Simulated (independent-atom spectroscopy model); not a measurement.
Simulated for a thin foil from relativistic binary-encounter-Bethe cross sections with tabulated yields, Coster-Kronig feeding and branching; no absorption or detector response. Only a fixed set of main lines is modelled (Kα, Kβ; from Sc Lℓ, Lη, Lα, Lβ1-4,6,15, Lγ1-3; from Gd Mα and Mβ, which are rough), and Siegbahn partners within 80 eV are merged at their weighted mean. Lines under 0.5 % are left out. Conditions: 60 keV beam, spectrum up to 10 keV.

**Question.** Which composition gives this spectrum?

```
energy (keV)  relative intensity
       2.195                46.0
       2.270                93.2
       2.281                24.4
       2.362                48.7
       3.045                 1.0
       3.335                 3.8
       3.443                27.0
       3.606                 1.3
       3.663                11.4
       3.734                 4.7
       3.768               100.0
       3.905                 3.2
       4.029                44.6
       4.101                18.2
       4.132                 1.4
       4.173                0.79
       4.302                13.3
       4.376                0.93
       4.572                 6.1
       4.829                 3.8
       8.722                 1.1
       8.953                 2.1
       9.899                 2.1
       9.989                18.9
```

In this model the signal per atom, relative to the largest, is 0.988 for the peak at 2.195, 1.00 for the peak at 2.270, 0.580 for the peak at 3.443, 0.537 for the peak at 3.768.

A. Tl₂SnHgTe₄
B. Tl₂Sn₂HgTe₃
C. Tl₂Sn₂HgTe₄
D. Tl₂SnHg₂Te₄

**Answer.** A. Assignments: 2.195 Hg Mα1,2, 2.270 Tl Mα1,2, 2.281 Hg Mβ, 2.362 Tl Mβ, 3.045 Sn Lℓ, 3.335 Te Lℓ, 3.443 Sn Lα1,2, 3.606 Te Lη, 3.663 Sn Lβ1, 3.734 Sn Lβ3,4, 3.768 Te Lα1,2, 3.905 Sn Lβ2,15, 4.029 Te Lβ1, 4.101 Te Lβ3,4, 4.132 Sn Lγ1, 4.173 Te Lβ6, 4.302 Te Lβ2,15, 4.376 Sn Lγ2,3, 4.572 Te Lγ1, 4.829 Te Lγ2,3, 8.722 Hg Lℓ, 8.953 Tl Lℓ, 9.899 Hg Lα2, 9.989 Hg Lα1. Intensity over signal per atom gives Hg 46.0/0.988 ≈ 47, Tl 93.2/1.00 ≈ 93, Sn 27.0/0.580 ≈ 47, Te 100.0/0.537 ≈ 190, in the ratio 1 : 2 : 1 : 4.
